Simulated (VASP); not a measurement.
# CsBr (Pm-3m) in VASP: notebook, part 5 of 8

VASP 6.6.1. The steps go on from the part before.

**51. Equation of state, PBE, 39.25 Å³/atom**

The input, INCAR:

```
SYSTEM = CsBr
  ADDGRID = .FALSE.
  ALGO = Normal
  EDIFF = 1E-6
  ENCUT = 400
  GGA = PE
  ISIF = 2
  ISMEAR = 0
  LASPH = .TRUE.
  LCHARG = .FALSE.
  LREAL = Auto
  LWAVE = .FALSE.
  NELM = 100
  PREC = Accurate
  SIGMA = 0.05
```

The input, KPOINTS:

```
k-points
0
G
  4 4 4
  0 0 0
```

The input, POSCAR:

```
CsBr
1.0
    4.2819260788      0.0000000000      0.0000000000
    0.0000000000      4.2819260788      0.0000000000
    0.0000000000      0.0000000000      4.2819260788
Cs Br
1 1
Direct
    0.0000000000      0.0000000000      0.0000000000
    0.5000000000      0.5000000000      0.5000000000
```

Potentials or basis: VASP PAW PBE potentials, release 64 (Cs_sv, Br).

Launch:

```
cat potpaw_PBE.64/Cs_sv/POTCAR potpaw_PBE.64/Br/POTCAR > POTCAR
mpirun -np 1 vasp_std > vasp.out
```

Run time: 12 s. Hardware: 1 thread of AMD EPYC 7R43 (Zen 3), shared host; peak memory 0.11 GiB.

The run converged, but some of its settings lie outside the range that counts as converged, so its numbers aren't taken as properties of the crystal.

Results:

```
Free energy            : -6.0017 eV
Pressure               : 1.1 GPa
Band gap on the k mesh : 4.53 eV, direct
```

Caveat: spin-orbit coupling is left out, which moves the levels of the heavy elements.

**52. Equation of state, PBE, 41.68 Å³/atom**

INCAR is that of step 51.

KPOINTS is that of step 51.

The input, POSCAR:

```
CsBr
1.0
    4.3684529483      0.0000000000      0.0000000000
    0.0000000000      4.3684529483      0.0000000000
    0.0000000000      0.0000000000      4.3684529483
Cs Br
1 1
Direct
    0.0000000000      0.0000000000      0.0000000000
    0.5000000000      0.5000000000      0.5000000000
```

Launch:

```
cat potpaw_PBE.64/Cs_sv/POTCAR potpaw_PBE.64/Br/POTCAR > POTCAR
mpirun -np 1 vasp_std > vasp.out
```

It took 11 s on 1 thread of AMD EPYC 7R43 (Zen 3), shared host; peak memory 0.11 GiB.

These settings aren't checked as converged: the numbers below hold their error.

What came out:

```yaml
Free_energy: -6.0219 eV
Pressure: 0.2 GPa
Band_gap_on_the_k_mesh: 4.29 eV, indirect (least direct gap 4.31 eV)
```

Caveat: spin-orbit coupling is left out, which moves the levels of the heavy elements.

**53. Equation of state, PBE, 39.25 Å³/atom**

INCAR: that of step 52 with these lines changed.

```diff
@@ -3,3 +3,3 @@
   ALGO = Normal
-  EDIFF = 1E-6
+  EDIFF = 0.01
   ENCUT = 400
@@ -10,3 +10,3 @@
   LCHARG = .FALSE.
-  LREAL = Auto
+  LREAL = .FALSE.
   LWAVE = .FALSE.
```

KPOINTS is that of step 52.

The input, POSCAR:

```
CsBr
1.0
    4.2819260788      0.0000000000      0.0000000000
    0.0000000000      4.2819260788      0.0000000000
    0.0000000000      0.0000000000      4.2819260788
Cs Br
1 1
Direct
    0.0000000000      0.0000000000      0.0000000000
    0.5000000000      0.5000000000      0.5000000000
```

Launch:

```
cat potpaw_PBE.64/Cs_sv/POTCAR potpaw_PBE.64/Br/POTCAR > POTCAR
mpirun -np 1 vasp_std > vasp.out
```

It took 5.8 s on 1 thread of AMD EPYC 7R43 (Zen 3), shared host; peak memory 0.12 GiB.

These settings aren't checked as converged: the numbers below hold their error.

Results:

* Free energy: -6.0010 eV
* Pressure: 1.3 GPa
* Band gap on the k mesh: 4.54 eV, direct

Caveat: spin-orbit coupling is left out, which moves the levels of the heavy elements.

**54. Equation of state, PBE, 41.68 Å³/atom**

INCAR is that of step 53.

KPOINTS is that of step 53.

The input, POSCAR:

```
CsBr
1.0
    4.3684529483      0.0000000000      0.0000000000
    0.0000000000      4.3684529483      0.0000000000
    0.0000000000      0.0000000000      4.3684529483
Cs Br
1 1
Direct
    0.0000000000      0.0000000000      0.0000000000
    0.5000000000      0.5000000000      0.5000000000
```

Potentials or basis: VASP PAW PBE potentials, release 64 (Cs_sv, Br).

Launch:

```
cat potpaw_PBE.64/Cs_sv/POTCAR potpaw_PBE.64/Br/POTCAR > POTCAR
mpirun -np 1 vasp_std > vasp.out
```

It took 6 s on 1 thread of AMD EPYC 7R43 (Zen 3), shared host; peak memory 0.12 GiB.

The run converged, but some of its settings lie outside the range that counts as converged, so its numbers aren't taken as properties of the crystal.

What came out:

* Free energy: -6.0215 eV
* Pressure: 0.4 GPa
* Band gap on the k mesh: 4.31 eV, indirect (least direct gap 4.33 eV)

Caveat: spin-orbit coupling is left out, which moves the levels of the heavy elements.

**55. Equation of state, PBE, 39.25 Å³/atom**

INCAR: that of step 54 with these lines changed.

```diff
@@ -3,3 +3,3 @@
   ALGO = Normal
-  EDIFF = 0.01
+  EDIFF = 0.001
   ENCUT = 400
```

KPOINTS is that of step 54.

The input, POSCAR:

```
CsBr
1.0
    4.2819260788      0.0000000000      0.0000000000
    0.0000000000      4.2819260788      0.0000000000
    0.0000000000      0.0000000000      4.2819260788
Cs Br
1 1
Direct
    0.0000000000      0.0000000000      0.0000000000
    0.5000000000      0.5000000000      0.5000000000
```

Launch:

```
cat potpaw_PBE.64/Cs_sv/POTCAR potpaw_PBE.64/Br/POTCAR > POTCAR
mpirun -np 1 vasp_std > vasp.out
```

It took 6.2 s on 1 thread of AMD EPYC 7R43 (Zen 3), shared host; peak memory 0.11 GiB.

These settings aren't checked as converged: the numbers below hold their error.

Results:

| Item | Value |
| --- | --- |
| Free energy | -6.0014 eV |
| Pressure | 1.2 GPa |
| Band gap on the k mesh | 4.52 eV, direct |

Caveat: spin-orbit coupling is left out, which moves the levels of the heavy elements.

**56. Equation of state, PBE, 41.68 Å³/atom**

INCAR is that of step 55.

KPOINTS is that of step 55.

The input, POSCAR:

```
CsBr
1.0
    4.3684529483      0.0000000000      0.0000000000
    0.0000000000      4.3684529483      0.0000000000
    0.0000000000      0.0000000000      4.3684529483
Cs Br
1 1
Direct
    0.0000000000      0.0000000000      0.0000000000
    0.5000000000      0.5000000000      0.5000000000
```

Launch:

```
cat potpaw_PBE.64/Cs_sv/POTCAR potpaw_PBE.64/Br/POTCAR > POTCAR
mpirun -np 1 vasp_std > vasp.out
```

Run time: 6.8 s. Hardware: 1 thread of AMD EPYC 7R43 (Zen 3), shared host; peak memory 0.12 GiB.

These settings aren't checked as converged: the numbers below hold their error.

Results:

```yaml
Free_energy: -6.0219 eV
Pressure: 0.2 GPa
Band_gap_on_the_k_mesh: 4.28 eV, indirect (least direct gap 4.30 eV)
```

Caveat: spin-orbit coupling is left out, which moves the levels of the heavy elements.

**57. Equation of state, PBE, 39.25 Å³/atom**

INCAR: that of step 56 with these lines changed.

```diff
@@ -3,3 +3,3 @@
   ALGO = Normal
-  EDIFF = 0.001
+  EDIFF = 1E-4
   ENCUT = 400
```

KPOINTS is that of step 56.

The input, POSCAR:

```
CsBr
1.0
    4.2819260788      0.0000000000      0.0000000000
    0.0000000000      4.2819260788      0.0000000000
    0.0000000000      0.0000000000      4.2819260788
Cs Br
1 1
Direct
    0.0000000000      0.0000000000      0.0000000000
    0.5000000000      0.5000000000      0.5000000000
```

Potentials or basis: VASP PAW PBE potentials, release 64 (Cs_sv, Br).

Launch:

```
cat potpaw_PBE.64/Cs_sv/POTCAR potpaw_PBE.64/Br/POTCAR > POTCAR
mpirun -np 1 vasp_std > vasp.out
```

Run time: 8 s. Hardware: 1 thread of AMD EPYC 7R43 (Zen 3), shared host; peak memory 0.12 GiB.

The run converged, but some of its settings lie outside the range that counts as converged, so its numbers aren't taken as properties of the crystal.

What came out:

* Free energy: -6.0014 eV
* Pressure: 1.1 GPa
* Band gap on the k mesh: 4.52 eV, direct

Caveat: spin-orbit coupling is left out, which moves the levels of the heavy elements.

**58. Equation of state, PBE, 41.68 Å³/atom**

INCAR is that of step 57.

KPOINTS is that of step 57.

The input, POSCAR:

```
CsBr
1.0
    4.3684529483      0.0000000000      0.0000000000
    0.0000000000      4.3684529483      0.0000000000
    0.0000000000      0.0000000000      4.3684529483
Cs Br
1 1
Direct
    0.0000000000      0.0000000000      0.0000000000
    0.5000000000      0.5000000000      0.5000000000
```

Launch:

```
cat potpaw_PBE.64/Cs_sv/POTCAR potpaw_PBE.64/Br/POTCAR > POTCAR
mpirun -np 1 vasp_std > vasp.out
```

Run time: 7 s. Hardware: 1 thread of AMD EPYC 7R43 (Zen 3), shared host; peak memory 0.11 GiB.

These settings aren't checked as converged: the numbers below hold their error.

Results:

```yaml
Free_energy: -6.0220 eV
Pressure: 0.2 GPa
Band_gap_on_the_k_mesh: 4.29 eV, indirect (least direct gap 4.31 eV)
```

Caveat: spin-orbit coupling is left out, which moves the levels of the heavy elements.

**59. Equation of state, PBE, 39.25 Å³/atom**

INCAR: that of step 58 with these lines changed.

```diff
@@ -3,3 +3,3 @@
   ALGO = Normal
-  EDIFF = 1E-4
+  EDIFF = 1E-5
   ENCUT = 400
```

KPOINTS is that of step 58.

The input, POSCAR:

```
CsBr
1.0
    4.2819260788      0.0000000000      0.0000000000
    0.0000000000      4.2819260788      0.0000000000
    0.0000000000      0.0000000000      4.2819260788
Cs Br
1 1
Direct
    0.0000000000      0.0000000000      0.0000000000
    0.5000000000      0.5000000000      0.5000000000
```

Launch:

```
cat potpaw_PBE.64/Cs_sv/POTCAR potpaw_PBE.64/Br/POTCAR > POTCAR
mpirun -np 1 vasp_std > vasp.out
```

Run time: 7.7 s. Hardware: 1 thread of AMD EPYC 7R43 (Zen 3), shared host; peak memory 0.12 GiB.

The run converged, but some of its settings lie outside the range that counts as converged, so its numbers aren't taken as properties of the crystal.

What came out:

```yaml
Free_energy: -6.0014 eV
Pressure: 1.1 GPa
Band_gap_on_the_k_mesh: 4.53 eV, direct
```

Caveat: spin-orbit coupling is left out, which moves the levels of the heavy elements.

**60. Equation of state, PBE, 41.68 Å³/atom**

INCAR is that of step 59.

KPOINTS is that of step 59.

The input, POSCAR:

```
CsBr
1.0
    4.3684529483      0.0000000000      0.0000000000
    0.0000000000      4.3684529483      0.0000000000
    0.0000000000      0.0000000000      4.3684529483
Cs Br
1 1
Direct
    0.0000000000      0.0000000000      0.0000000000
    0.5000000000      0.5000000000      0.5000000000
```

Potentials or basis: VASP PAW PBE potentials, release 64 (Cs_sv, Br).

Launch:

```
cat potpaw_PBE.64/Cs_sv/POTCAR potpaw_PBE.64/Br/POTCAR > POTCAR
mpirun -np 1 vasp_std > vasp.out
```

It took 11 s on 1 thread of AMD EPYC 7R43 (Zen 3), shared host; peak memory 0.11 GiB.

These settings aren't checked as converged: the numbers below hold their error.

Results:

* Free energy: -6.0220 eV
* Pressure: 0.2 GPa
* Band gap on the k mesh: 4.30 eV, indirect (least direct gap 4.31 eV)

Caveat: spin-orbit coupling is left out, which moves the levels of the heavy elements.

**61. Equation of state, PBE, 39.25 Å³/atom**

INCAR: that of step 60 with these lines changed.

```diff
@@ -1,5 +1,5 @@
 SYSTEM = CsBr
-  ADDGRID = .FALSE.
+  ADDGRID = .TRUE.
   ALGO = Normal
-  EDIFF = 1E-5
+  EDIFF = 1E-6
   ENCUT = 400
```

KPOINTS is that of step 60.

The input, POSCAR:

```
CsBr
1.0
    4.2819260788      0.0000000000      0.0000000000
    0.0000000000      4.2819260788      0.0000000000
    0.0000000000      0.0000000000      4.2819260788
Cs Br
1 1
Direct
    0.0000000000      0.0000000000      0.0000000000
    0.5000000000      0.5000000000      0.5000000000
```

Launch:

```
cat potpaw_PBE.64/Cs_sv/POTCAR potpaw_PBE.64/Br/POTCAR > POTCAR
mpirun -np 1 vasp_std > vasp.out
```

Run time: 12 s. Hardware: 1 thread of AMD EPYC 7R43 (Zen 3), shared host; peak memory 0.17 GiB.

The run converged, but some of its settings lie outside the range that counts as converged, so its numbers aren't taken as properties of the crystal.

What came out:

```yaml
Free_energy: -6.0014 eV
Pressure: 1.1 GPa
Band_gap_on_the_k_mesh: 4.53 eV, direct
```

Caveat: spin-orbit coupling is left out, which moves the levels of the heavy elements.

**62. Equation of state, PBE, 41.68 Å³/atom**

INCAR is that of step 61.

KPOINTS is that of step 61.

The input, POSCAR:

```
CsBr
1.0
    4.3684529483      0.0000000000      0.0000000000
    0.0000000000      4.3684529483      0.0000000000
    0.0000000000      0.0000000000      4.3684529483
Cs Br
1 1
Direct
    0.0000000000      0.0000000000      0.0000000000
    0.5000000000      0.5000000000      0.5000000000
```

Launch:

```
cat potpaw_PBE.64/Cs_sv/POTCAR potpaw_PBE.64/Br/POTCAR > POTCAR
mpirun -np 1 vasp_std > vasp.out
```

Run time: 11 s. Hardware: 1 thread of AMD EPYC 7R43 (Zen 3), shared host; peak memory 0.17 GiB.

These settings aren't checked as converged: the numbers below hold their error.

What came out:

| Item | Value |
| --- | --- |
| Free energy | -6.0220 eV |
| Pressure | 0.2 GPa |
| Band gap on the k mesh | 4.29 eV, indirect (least direct gap 4.31 eV) |

Caveat: spin-orbit coupling is left out, which moves the levels of the heavy elements.

**63. Equation of state, PBE, 39.25 Å³/atom**

INCAR: that of step 62 with these lines changed.

```diff
@@ -1,3 +1,3 @@
 SYSTEM = CsBr
-  ADDGRID = .TRUE.
+  ADDGRID = .FALSE.
   ALGO = Normal
@@ -8,3 +8,3 @@
   ISMEAR = 0
-  LASPH = .TRUE.
+  LASPH = .FALSE.
   LCHARG = .FALSE.
```

KPOINTS is that of step 62.

The input, POSCAR:

```
CsBr
1.0
    4.2819260788      0.0000000000      0.0000000000
    0.0000000000      4.2819260788      0.0000000000
    0.0000000000      0.0000000000      4.2819260788
Cs Br
1 1
Direct
    0.0000000000      0.0000000000      0.0000000000
    0.5000000000      0.5000000000      0.5000000000
```

Potentials or basis: VASP PAW PBE potentials, release 64 (Cs_sv, Br).

Launch:

```
cat potpaw_PBE.64/Cs_sv/POTCAR potpaw_PBE.64/Br/POTCAR > POTCAR
mpirun -np 1 vasp_std > vasp.out
```

It took 5.8 s on 1 thread of AMD EPYC 7R43 (Zen 3), shared host; peak memory 0.12 GiB.

The run converged, but some of its settings lie outside the range that counts as converged, so its numbers aren't taken as properties of the crystal.

Results:

```
Free energy            : -6.0014 eV
Pressure               : 1.1 GPa
Band gap on the k mesh : 4.53 eV, direct
```

Caveat: spin-orbit coupling is left out, which moves the levels of the heavy elements.

**64. Equation of state, PBE, 41.68 Å³/atom**

INCAR is that of step 63.

KPOINTS is that of step 63.

The input, POSCAR:

```
CsBr
1.0
    4.3684529483      0.0000000000      0.0000000000
    0.0000000000      4.3684529483      0.0000000000
    0.0000000000      0.0000000000      4.3684529483
Cs Br
1 1
Direct
    0.0000000000      0.0000000000      0.0000000000
    0.5000000000      0.5000000000      0.5000000000
```

Launch:

```
cat potpaw_PBE.64/Cs_sv/POTCAR potpaw_PBE.64/Br/POTCAR > POTCAR
mpirun -np 1 vasp_std > vasp.out
```

Run time: 5.9 s. Hardware: 1 thread of AMD EPYC 7R43 (Zen 3), shared host; peak memory 0.12 GiB.

These settings aren't checked as converged: the numbers below hold their error.

What came out:

```
Free energy            : -6.0220 eV
Pressure               : 0.2 GPa
Band gap on the k mesh : 4.29 eV, indirect (least direct gap 4.31 eV)
```

Caveat: spin-orbit coupling is left out, which moves the levels of the heavy elements.

**65. Equation of state, PBE, 39.25 Å³/atom**

The input, INCAR:

```
SYSTEM = CsBr
  ADDGRID = .FALSE.
  ALGO = Normal
  EDIFF = 1E-4
  ENCUT = 400
  GGA = PE
  ISIF = 2
  ISMEAR = 0
  LASPH = .TRUE.
  LCHARG = .FALSE.
  LREAL = Auto
  LWAVE = .FALSE.
  NELM = 100
  PREC = Normal
  SIGMA = 0.05
```

KPOINTS is that of step 64.

The input, POSCAR:

```
CsBr
1.0
    4.2819260788      0.0000000000      0.0000000000
    0.0000000000      4.2819260788      0.0000000000
    0.0000000000      0.0000000000      4.2819260788
Cs Br
1 1
Direct
    0.0000000000      0.0000000000      0.0000000000
    0.5000000000      0.5000000000      0.5000000000
```

Launch:

```
cat potpaw_PBE.64/Cs_sv/POTCAR potpaw_PBE.64/Br/POTCAR > POTCAR
mpirun -np 1 vasp_std > vasp.out
```

It took 6.7 s on 1 thread of AMD EPYC 7R43 (Zen 3), shared host; peak memory 0.1 GiB.

These settings aren't checked as converged: the numbers below hold their error.

Results:

- Free energy: -6.0010 eV
- Pressure: 1.0 GPa
- Band gap on the k mesh: 4.52 eV, direct

Caveat: spin-orbit coupling is left out, which moves the levels of the heavy elements.

**66. Equation of state, PBE, 41.68 Å³/atom**

INCAR is that of step 65.

KPOINTS is that of step 65.

The input, POSCAR:

```
CsBr
1.0
    4.3684529483      0.0000000000      0.0000000000
    0.0000000000      4.3684529483      0.0000000000
    0.0000000000      0.0000000000      4.3684529483
Cs Br
1 1
Direct
    0.0000000000      0.0000000000      0.0000000000
    0.5000000000      0.5000000000      0.5000000000
```

Potentials or basis: VASP PAW PBE potentials, release 64 (Cs_sv, Br).

Launch:

```
cat potpaw_PBE.64/Cs_sv/POTCAR potpaw_PBE.64/Br/POTCAR > POTCAR
mpirun -np 1 vasp_std > vasp.out
```

Wall time 8.1 s (1 thread of AMD EPYC 7R43 (Zen 3), shared host); peak memory 0.1 GiB.

The run converged, but some of its settings lie outside the range that counts as converged, so its numbers aren't taken as properties of the crystal.

Results:

- Free energy: -6.0221 eV
- Pressure: 0.1 GPa
- Band gap on the k mesh: 4.29 eV, indirect (least direct gap 4.31 eV)

Caveat: spin-orbit coupling is left out, which moves the levels of the heavy elements.

**67. Equation of state, PBE, 39.25 Å³/atom**

The input, INCAR:

```
SYSTEM = CsBr
  ADDGRID = .FALSE.
  ALGO = Normal
  EDIFF = 1E-6
  ENCUT = 300
  GGA = PE
  ISIF = 2
  ISMEAR = 0
  LASPH = .TRUE.
  LCHARG = .FALSE.
  LREAL = .FALSE.
  LWAVE = .FALSE.
  NELM = 100
  PREC = Accurate
  SIGMA = 0.05
```

The input, KPOINTS:

```
k-points
0
G
  5 5 5
  0 0 0
```

The input, POSCAR:

```
CsBr
1.0
    4.2819260788      0.0000000000      0.0000000000
    0.0000000000      4.2819260788      0.0000000000
    0.0000000000      0.0000000000      4.2819260788
Cs Br
1 1
Direct
    0.0000000000      0.0000000000      0.0000000000
    0.5000000000      0.5000000000      0.5000000000
```

Launch:

```
cat potpaw_PBE.64/Cs_sv/POTCAR potpaw_PBE.64/Br/POTCAR > POTCAR
mpirun -np 1 vasp_std > vasp.out
```

Run time: 5.9 s. Hardware: 1 thread of AMD EPYC 7R43 (Zen 3), shared host; peak memory 0.1 GiB.

The run converged, but some of its settings lie outside the range that counts as converged, so its numbers aren't taken as properties of the crystal.

What came out:

| Property | Result |
| --- | --- |
| Free energy | -6.0031 eV |
| Pressure | 1.1 GPa |
| Band gap on the k mesh | 4.53 eV, direct |

Caveat: spin-orbit coupling is left out, which moves the levels of the heavy elements.

**68. Equation of state, PBE, 41.68 Å³/atom**

INCAR is that of step 67.

KPOINTS is that of step 67.

The input, POSCAR:

```
CsBr
1.0
    4.3684529483      0.0000000000      0.0000000000
    0.0000000000      4.3684529483      0.0000000000
    0.0000000000      0.0000000000      4.3684529483
Cs Br
1 1
Direct
    0.0000000000      0.0000000000      0.0000000000
    0.5000000000      0.5000000000      0.5000000000
```

Launch:

```
cat potpaw_PBE.64/Cs_sv/POTCAR potpaw_PBE.64/Br/POTCAR > POTCAR
mpirun -np 1 vasp_std > vasp.out
```

Run time: 7.7 s. Hardware: 1 thread of AMD EPYC 7R43 (Zen 3), shared host; peak memory 0.12 GiB.

These settings aren't checked as converged: the numbers below hold their error.

What came out:

```yaml
Free_energy: -6.0235 eV
Pressure: 0.2 GPa
Band_gap_on_the_k_mesh: 4.31 eV, direct
```

Caveat: spin-orbit coupling is left out, which moves the levels of the heavy elements.

**69. Equation of state, PBE, 39.25 Å³/atom**

INCAR: that of step 68 with these lines changed.

```diff
@@ -4,3 +4,3 @@
   EDIFF = 1E-6
-  ENCUT = 300
+  ENCUT = 500
   GGA = PE
```

The input, KPOINTS:

```
k-points
0
G
  4 4 4
  0 0 0
```

The input, POSCAR:

```
CsBr
1.0
    4.2819260788      0.0000000000      0.0000000000
    0.0000000000      4.2819260788      0.0000000000
    0.0000000000      0.0000000000      4.2819260788
Cs Br
1 1
Direct
    0.0000000000      0.0000000000      0.0000000000
    0.5000000000      0.5000000000      0.5000000000
```

Potentials or basis: VASP PAW PBE potentials, release 64 (Cs_sv, Br).

Launch:

```
cat potpaw_PBE.64/Cs_sv/POTCAR potpaw_PBE.64/Br/POTCAR > POTCAR
mpirun -np 1 vasp_std > vasp.out
```

Run time: 9.7 s. Hardware: 1 thread of AMD EPYC 7R43 (Zen 3), shared host; peak memory 0.13 GiB.

The run converged, but some of its settings lie outside the range that counts as converged, so its numbers aren't taken as properties of the crystal.

What came out:

```yaml
Free_energy: -6.0018 eV
Pressure: 1.2 GPa
Band_gap_on_the_k_mesh: 4.53 eV, direct
```

Caveat: spin-orbit coupling is left out, which moves the levels of the heavy elements.

**70. Equation of state, PBE, 41.68 Å³/atom**

INCAR is that of step 69.

KPOINTS is that of step 69.

The input, POSCAR:

```
CsBr
1.0
    4.3684529483      0.0000000000      0.0000000000
    0.0000000000      4.3684529483      0.0000000000
    0.0000000000      0.0000000000      4.3684529483
Cs Br
1 1
Direct
    0.0000000000      0.0000000000      0.0000000000
    0.5000000000      0.5000000000      0.5000000000
```

Launch:

```
cat potpaw_PBE.64/Cs_sv/POTCAR potpaw_PBE.64/Br/POTCAR > POTCAR
mpirun -np 1 vasp_std > vasp.out
```

It took 9.1 s on 1 thread of AMD EPYC 7R43 (Zen 3), shared host; peak memory 0.14 GiB.

The run converged, but some of its settings lie outside the range that counts as converged, so its numbers aren't taken as properties of the crystal.

Results:

| Quantity | Value |
| --- | --- |
| Free energy | -6.0223 eV |
| Pressure | 0.2 GPa |
| Band gap on the k mesh | 4.29 eV, indirect (least direct gap 4.31 eV) |

Caveat: spin-orbit coupling is left out, which moves the levels of the heavy elements.

(Continued in part 6 of 8.)
